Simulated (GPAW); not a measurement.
# Pd (Im-3m) in GPAW: equation of state with r2SCAN

Aim: the equation of state of Pd with r2SCAN.

All numbers are computed with GPAW 26.7.0; they aren't measurements. Logs are shortened: lines on timing, memory, paths and dates and some standing lists are left out, and cuts for length are marked. The log counts tension as positive stress, the text compression.

### 1 The structure

It takes space group Im-3m (No. 229, cubic). The conventional cell has a = 3.145 Å, b = 3.145 Å, c = 3.145 Å, α = 90.00°, β = 90.00°, γ = 90.00°. Pd (site symmetry m-3m) is surrounded by 8 Pd at 2.72 Å.

This isn't the form of Pd at room conditions, which is fcc.

### 2 Equation of state, r2SCAN

Input file run.py:

```python
from ase import Atoms
from ase.eos import EquationOfState
from ase.io import Trajectory
from ase.units import GPa
from gpaw import GPAW, PW

atoms = Atoms(['Pd'],
              cell=[[-1.572281, 1.572281, 1.572281],
                    [1.572281, -1.572281, 1.572281],
                    [1.572281, 1.572281, -1.572281]],
              scaled_positions=[[0.0, 0.0, 0.0]],
              pbc=True)

traj = Trajectory('eos.traj', 'w')
volumes, energies = [], []
for x in [0.94, 0.96, 0.98, 1.0, 1.02, 1.04, 1.06]:
    a = atoms.copy()
    a.set_cell(atoms.cell * x**(1 / 3), scale_atoms=True)
    calc = GPAW(mode=PW(600),
                xc='MGGA_X_R2SCAN+MGGA_C_R2SCAN',
                kpts={'size': (12, 12, 12), 'gamma': True},
                occupations={'name': 'fermi-dirac', 'width': 0.05},
                nbands=17,
                convergence={'density': 1e-05, 'energy': 1e-05},
                maxiter=150,
                txt=f'eos-{x:.2f}.txt')
    a.calc = calc
    energies.append(a.get_potential_energy(force_consistent=True))
    volumes.append(a.get_volume())
    p = -a.get_stress()[:3].mean() / GPa
    calc.write(f'eos-{x:.2f}.gpw')
    traj.write(a)
    print(f'{x:.2f} {volumes[-1]:10.4f} A^3 {energies[-1]:14.6f} eV {p:9.3f} GPa', flush=True)

v0, e0, B = EquationOfState(volumes, energies, eos='birchmurnaghan').fit()
print(f'V0 = {v0:.4f} A^3, E0 = {e0:.6f} eV, B0 = {B / GPa:.2f} GPa')
```

Potentials or basis: GPAW PAW data sets (gpaw-data 1.2.1), pw.

Command:

```sh
$ OMP_NUM_THREADS=1 python run.py
```

The program printed:

```text
__  _  _
 | _ |_)|_||  |
 |__||  | ||/\| - 26.7.0

Input parameters:
  mode=PW(ecut=600.0),
  convergence={'density': 1e-05, 'energy': 1e-05},
  kpts=MonkhorstPack(size=(12, 12, 12), gamma=True),
  maxiter=150,
  nbands=17,
  occupations=Occupations(name='fermi-dirac', width=0.05),
  xc=XC(name='MGGA_X_R2SCAN+MGGA_C_R2SCAN')

Diagonalizing LCAO Hamiltonian
Converting LCAO to pw mode

       Pd

Atoms  # Å, Bohr magnetons
|   | symbol |        x |        y |        z |    initial magnetic moments |
|---|--------|----------|----------|----------|-----------------------------|
| 0 |     Pd | 0.000000 | 0.000000 | 0.000000 | ( 0.0000,  0.0000,  0.0000) |

Unit cell  # Å
| periodic |         x |         y |         z |  lengths |     angles |
|----------|-----------|-----------|-----------|----------|------------|
|      yes | -1.540185 |  1.540185 |  1.540185 | 2.667678 | 109.471221 |
|      yes |  1.540185 | -1.540185 |  1.540185 | 2.667678 | 109.471221 |
|      yes |  1.540185 |  1.540185 | -1.540185 | 2.667678 | 109.471221 |

Number of symmetries: 48
Symmetry operations  # r_c * U_cc + t_c -> r_c
|    | kind |            matrix            |
|----|------|------------------------------|
|  0 |  σ   |  1, 1, 1,  0, 0,-1,  0,-1, 0 |
|  1 |  C4  |  1, 1, 1,  0, 0,-1, -1, 0, 0 |
|  2 |  C2  |  1, 1, 1,  0,-1, 0,  0, 0,-1 |
|  3 |  S6  |  1, 1, 1,  0,-1, 0, -1, 0, 0 |
|  4 |  S6  |  1, 1, 1, -1, 0, 0,  0, 0,-1 |
|  5 |  C4  |  1, 1, 1, -1, 0, 0,  0,-1, 0 |
|  6 |  E   |  1, 0, 0,  0, 1, 0,  0, 0, 1 |
|  7 |  σ   |  1, 0, 0,  0, 1, 0, -1,-1,-1 |
|  8 |  σ   |  1, 0, 0,  0, 0, 1,  0, 1, 0 |
|  9 |  C3  |  1, 0, 0,  0, 0, 1, -1,-1,-1 |
| 10 |  C3  |  1, 0, 0, -1,-1,-1,  0, 1, 0 |
| 11 |  σ   |  1, 0, 0, -1,-1,-1,  0, 0, 1 |
| 12 |  σ   |  0, 1, 0,  1, 0, 0,  0, 0, 1 |
| 13 |  C2  |  0, 1, 0,  1, 0, 0, -1,-1,-1 |
| 14 |  C3  |  0, 1, 0,  0, 0, 1,  1, 0, 0 |
| 15 |  S4  |  0, 1, 0,  0, 0, 1, -1,-1,-1 |
| 16 |  S4  |  0, 1, 0, -1,-1,-1,  1, 0, 0 |
| 17 |  C3  |  0, 1, 0, -1,-1,-1,  0, 0, 1 |
| 18 |  C3  |  0, 0, 1,  1, 0, 0,  0, 1, 0 |
| 19 |  S4  |  0, 0, 1,  1, 0, 0, -1,-1,-1 |
| 20 |  σ   |  0, 0, 1,  0, 1, 0,  1, 0, 0 |
| 21 |  C3  |  0, 0, 1,  0, 1, 0, -1,-1,-1 |
| 22 |  C2  |  0, 0, 1, -1,-1,-1,  1, 0, 0 |
| 23 |  S4  |  0, 0, 1, -1,-1,-1,  0, 1, 0 |
| 24 |  C4  |  0, 0,-1,  1, 1, 1,  0,-1, 0 |
| 25 |  σ   |  0, 0,-1,  1, 1, 1, -1, 0, 0 |
| 26 |  S6  |  0, 0,-1,  0,-1, 0,  1, 1, 1 |
| 27 |  C2  |  0, 0,-1,  0,-1, 0, -1, 0, 0 |
| 28 |  C4  |  0, 0,-1, -1, 0, 0,  1, 1, 1 |
| 29 |  S6  |  0, 0,-1, -1, 0, 0,  0,-1, 0 |
| 30 |  S6  |  0,-1, 0,  1, 1, 1,  0, 0,-1 |
| 31 |  C4  |  0,-1, 0,  1, 1, 1, -1, 0, 0 |
| 32 |  C4  |  0,-1, 0,  0, 0,-1,  1, 1, 1 |
| 33 |  S6  |  0,-1, 0,  0, 0,-1, -1, 0, 0 |
| 34 |  σ   |  0,-1, 0, -1, 0, 0,  1, 1, 1 |
| 35 |  C2  |  0,-1, 0, -1, 0, 0,  0, 0,-1 |
| 36 |  C2  | -1, 0, 0,  1, 1, 1,  0, 0,-1 |
| 37 |  S6  | -1, 0, 0,  1, 1, 1,  0,-1, 0 |
| 38 |  S6  | -1, 0, 0,  0, 0,-1,  1, 1, 1 |
| 39 |  C2  | -1, 0, 0,  0, 0,-1,  0,-1, 0 |
| 40 |  C2  | -1, 0, 0,  0,-1, 0,  1, 1, 1 |
| 41 |  i   | -1, 0, 0,  0,-1, 0,  0, 0,-1 |
| 42 |  S4  | -1,-1,-1,  1, 0, 0,  0, 1, 0 |
| 43 |  C3  | -1,-1,-1,  1, 0, 0,  0, 0, 1 |
| 44 |  C3  | -1,-1,-1,  0, 1, 0,  1, 0, 0 |
| 45 |  σ   | -1,-1,-1,  0, 1, 0,  0, 0, 1 |
| 46 |  S4  | -1,-1,-1,  0, 0, 1,  1, 0, 0 |
| 47 |  C2  | -1,-1,-1,  0, 0, 1,  0, 1, 0 |

BZ-sampling:
  Number of BZ points: 1728
  Number of IBZ points: 72

  Monkhorst-Pack size: [12, 12, 12]
  Monkhorst-Pack shift: [0.041666666666666664, 0.041666666666666664, 0.041666666666666664]

K-points  # in reciprocal-cell coordinates
|     |                                coordinates |     weight |
|-----|--------------------------------------------|------------|
|   0 | ( -0.00000000,  -0.00000000,  -0.00000000) | 0.00057870 |
|   1 | (  0.08333333,  -0.00000000,  -0.00000000) | 0.00694444 |
|   2 | (  0.08333333,   0.08333333,  -0.08333333) | 0.00347222 |
|   3 | (  0.16666667,  -0.00000000,  -0.08333333) | 0.01388889 |
|   4 | (  0.16666667,  -0.00000000,  -0.00000000) | 0.00694444 |
|   5 | (  0.16666667,   0.08333333,  -0.08333333) | 0.01388889 |
|   6 | (  0.16666667,   0.16666667,  -0.16666667) | 0.00347222 |
|   7 | (  0.25000000,  -0.08333333,  -0.08333333) | 0.00462963 |
|   8 | (  0.25000000,  -0.00000000,  -0.08333333) | 0.02777778 |
|   9 | (  0.25000000,  -0.00000000,  -0.00000000) | 0.00694444 |
| ... |                                            |            |
|  71 | (  0.50000000,   0.50000000,   0.50000000) | 0.00057870 |

Plane wave coefficients: 498
Cutoff: 600.0 eV

Spin-components: 1 (collinear spins)
Bands:           17
Projectors:      6
Spin-degeneracy: 2
Datatype:        complex128

Parallelization:
  kpt:    1
  domain: 1
  band:   1

Density:
  Valence electrons: 16.0
  Components: 1
  Grid points: [16 16 16]
  Charge: 0.0  # |e|

Potential:
  Grid points: [16 16 16]

species:
  Pd:
    name:    Palladium
    Z:       46.0
    valence: 16
    core:    30
    charge:  0.0  # [|e|]
    compensation charges:
      type: gauss
      rc: 0.38  # [Å]
      lmax: 2
    cutoffs:
      filter: 2.38  # [Å]
      core: 2.28  # [Å]
    projectors
    | kind |    occ | energy [eV] | rcut [Å] |
    |------|--------|-------------|----------|
    |   5s |  0.000 |      -3.315 |    1.228 |
    |   4p |  6.000 |     -51.209 |    1.360 |
    |   5p |  0.000 |      -0.314 |    1.360 |
    |   4d | 10.000 |      -4.047 |    1.228 |
    |    s |        |      23.896 |    1.228 |
    |    d |        |      23.165 |    1.228 |

    Using partial waves for Pd as LCAO basis

Reference energy: -137227.490718  # eV

eigensolver:
  PPCG
  Converge bands: occupied
  niter=2

density mixing:
  MSR1-Mixer
  Pratt-step length: 0.05
  Maximum mixing coefficient: 0.75
  Old densities: 10
  SVD Regularization: 0.005
  Good broyden scale: 1.0
  Trust region scale: 1.0
  Backstep threshold: 4.0
  History deletion threshold: 6.0
  Fourier metric: weight=20.0, sigma=0.015

occupation numbers:
  Fermi-Dirac:
    width: 0.0500  # eV

poisson solver:
  ecut: 4800.0  # eV

xc functional:
  name: MGGA_X_R2SCAN+MGGA_C_R2SCAN with 2 nearest neighbor stencil

convergence criteria:
[... 6 lines left out ...]
|iter     | |      energy | eigst |  dens |
|---------|-|-------------|-------|-------|
|iter:   1| |  -21.545621 | -0.07 |       |
|iter:   2| |  -17.283855 | -1.40 | -0.99 |
|iter:   3| |  -17.031611 | -2.29 | -1.14 |
|iter:   4| |  -16.900735 | -2.06 | -1.34 |
|iter:   5| |  -16.905058 | -2.74 | -1.82 |
|iter:   6| |  -16.909381 | -2.71 | -2.21 |
|iter:   7| |  -16.908698 | -4.95 | -2.60 |
|iter:   8| |  -16.908678 | -5.57 | -3.22 |
|iter:   9| |  -16.908676c| -6.11 | -3.62 |
|iter:  10| |  -16.908676c| -7.92c| -4.76 |
|iter:  11| |  -16.908676c| -7.51c| -5.30c|

Converged in 11 steps
Energy contributions relative to reference atoms: (reference = -137227.490718)

Energy contributions:
  Kinetic:           4.027143
  Coulomb:          -7.389739
  Zero:             -0.207520
  External:          0.000000
  Xc:              -13.334058
  Entropy:          -0.009003
  Spinorbit:         0.000000
  ----------------------------
  Free energy:     -16.913178
  Extrapolated:    -16.908676

dipole moment: (-4.543434, -4.543434, -4.543434)  # |e|*Ang

Fermi level: 9.441
Eigenvalues  # (at kpt = [-0.000, -0.000, -0.000])
| band index |      eig [eV] | occ [0-2] |
|------------|---------------|-----------|
|          0 |       -41.640 |     2.000 |
|          1 |       -41.640 |     2.000 |
|          2 |       -41.640 |     2.000 |
|          3 |         2.255 |     2.000 |
|          4 |         6.349 |     2.000 |
|          5 |         6.349 |     2.000 |
[... 9 lines left out ...]
|         15 |        43.610 |     0.000 |
|         16 |        43.610 |     0.000 |

No gap
No difference between direct/indirect transitions

Stress tensor  # eV/Ang^3
|         x |         y |         z |
|-----------|-----------|-----------|
| -0.046306 | -0.000000 |  0.000000 |
| -0.000000 | -0.046306 |  0.000000 |
|  0.000000 |  0.000000 | -0.046306 |

# Writing to eos-0.94.gpw (mode='')
```

Run time: 3.1 min. Hardware: 1 thread of Arm Neoverse V2, shared host; peak memory 0.55 GiB.

What came out:

- Equilibrium volume: 15.17 Å³/atom (rough: see the caveat)
- Bulk modulus: 180 GPa (rough)

Energy against volume, from the lowest point:
| volume (Å³/atom) | energy (meV/atom) |
| --- | --- |
| 14.614 | 12.11 |
| 14.925 | 2.06 |
| 15.236 | 0.00 |
| 15.547 | 4.91 |
| 15.858 | 15.91 |
| 16.169 | 32.20 |
| 16.480 | 53.09 |

Caveat: the PAW data sets were made with another functional, which shifts forces and pressure a little.
